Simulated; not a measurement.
# SiO2: symmetry broken, then relaxed

Method: DFT LDA, scalar-relativistic, plane waves, PAW. Settings: plane waves to 420 eV, k-mesh 6×6×8 (Γ-centred), Gaussian smearing 0.05 eV. No spin polarisation. Energies are free energies at this smearing, counted from the undisturbed cell; pressure is positive in compression.

Reference structure (relaxed at this level; this rutile-type form isn't the usual structure):

```xyz
6
Lattice="4.1548 0.0000 0.0000 0.0000 4.1548 0.0000 0.0000 0.0000 2.6615" Properties=species:S:1:pos:R:3 pbc="T T T"
Si    2.0774    2.0774    1.3308
Si    0.0000    0.0000    0.0000
O     2.8852    2.8852    0.0000
O     0.8078    3.3470    1.3308
O     1.2696    1.2696    0.0000
O     3.3470    0.8078    1.3308
```

The atoms are displaced (Å, in the unstrained cell):

| atom | ux | uy | uz |
| --- | --- | --- | --- |
| Si1 | 0.046 | -0.125 | -0.060 |
| Si2 | 0.014 | 0.409 | -0.306 |
| O3 | 0.153 | 0.141 | 0.078 |
| O4 | -0.276 | -0.052 | 0.142 |
| O5 | -0.045 | 0.187 | -0.004 |
| O6 | 0.108 | -0.561 | 0.150 |

The atoms are then relaxed in that fixed cell.

Question: Does the relaxation return to the undisturbed structure?

Answer: Yes (up to a choice of domain or origin): same space group and volume, and an energy 0.0 meV/atom from it. The disturbance itself cost 3730.3 meV/atom. The final space group reads P4_2/mnm (tolerance 0.05 Å) and the volume changes by 0.00 %.

Final structure:

```
CELL_PARAMETERS angstrom
4.15477 0.00000 0.00000
0.00000 4.15477 0.00000
0.00000 0.00000 2.66151
ATOMIC_POSITIONS crystal
Si 0.50000 0.50000 0.49999
Si 0.00001 0.00001 0.00002
O 0.69440 0.69443 0.00000
O 0.19440 0.80556 0.49999
O 0.30559 0.30556 0.99999
O 0.80559 0.19443 0.50001
```

The relaxation, step by step (energy from the first step):

| step | ΔE (meV/atom) | largest force component (eV/Å) | pressure (GPa) |
| --- | --- | --- | --- |
| 1 | 0.0 | 53.558 | n/a |
| 2 | -2257.4 | 16.790 | n/a |
| 3 | -3246.4 | 7.153 | n/a |
| 4 | -3634.4 | 3.651 | n/a |
| 5 | -3730.2 | 0.101 | n/a |
| 6 | -3730.3 | 0.001 | n/a |
| 7 | -3730.3 | 0.001 | n/a |

Wall time of the runs with 6 atoms in the input, where recorded: LDA single point (2 runs), 2.2 to 8.7 s each; LDA relaxation, 67 s. They ran on 2 threads of Intel Xeon Platinum 8259CL (Skylake/Cascade Lake). Launch command: `dft run input.yaml --threads 2 --pin off --max-ram 5120MiB --backend cpu --events-out ev --progress --plain --runs-dir out`. Each time covers all that its run computed. The hosts were shared, so the times are rough. The program was a development build.
